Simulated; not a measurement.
# Rb₂Te, space group Fm-3m: a G0W0 quasiparticle calculation

Computed with the program's Python interface.

Notebook, run cell by cell (the value of a cell's last expression is shown):

```python
import dft as az
```

```python
cell = (
    az.Lattice.fcc(8.562209)
    .space_group(225)
    .atom("Rb", (0.25, 0.75, 0.75))
    .atom("Te", (0.0, 0.0, 0.0))
    .primitive()
)

cell.resolved().tree()["lattice"]
```

    ((5.242840922740329e-16, 4.2811045, 4.2811045), (4.2811045, 2.6214204613701646e-16, 4.2811045),
     (4.2811045, 4.2811045, 0.0))

```python
base = (
    cell.calculation()
    .basis(550)
    .functional("lda")
    .kpoints(2)
    .occupations("fixed")
    .gw(empty_bands=80, screening_cutoff=150, quasiparticle_bands=("v3", "c1"))
)
events = []
result = base.session().plan().execute(on_event=events.append, runs_dir="gw_run")
gw = next(e["data"] for e in events if e["event"] == "gw_qp")
top = gw["frontier_bands"]["highest_filled_band"]
for qp in gw["qp"]:
    if qp["ik"] == 0:
        print("band", qp["band"], "shift", round(qp["e_qp_ev"] - qp["eps_ks_ev"], 3), "eV, Z =", round(qp["z"], 3))
for key, label in (("eps_ks_ev", "Kohn-Sham"), ("e_qp_ev", "G0W0")):
    filled = max(qp[key] for qp in gw["qp"] if qp["band"] <= top)
    empty = min(qp[key] for qp in gw["qp"] if qp["band"] > top)
    print(f"{label} gap on the mesh: {empty - filled:.3f} eV")
print("static dielectric eigenvalues (RPA, this mesh):", [round(e, 3) for e in gw["screening"][0]["eps_tensor_eigenvalues"]])
```

    band 15 shift -0.537 eV, Z = 0.773
    band 16 shift -0.537 eV, Z = 0.773
    band 17 shift -0.537 eV, Z = 0.773
    band 18 shift 0.669 eV, Z = 0.814
    Kohn-Sham gap on the mesh: 1.594 eV
    G0W0 gap on the mesh: 2.780 eV
    static dielectric eigenvalues (RPA, this mesh): [4.735, 4.735, 4.735]

Caveats:
- The k-point mesh is coarse, and energy and stress weren't tested for convergence.
- This cell is a computed structure, which may not be the phase found in nature.
- Mesh, empty bands and screening cutoff are small, so the quasiparticle gap isn't converged, and it is read on the mesh points alone. Spin-orbit coupling is left out, which matters for heavy elements.
- The whole script took 6.4 s on 1 thread of AMD EPYC 9R45 96-Core Processor (Zen 5), with other jobs on the host, peak memory 0.56 GiB.

(Lines on the test bed's own set-up are left out of the output.)
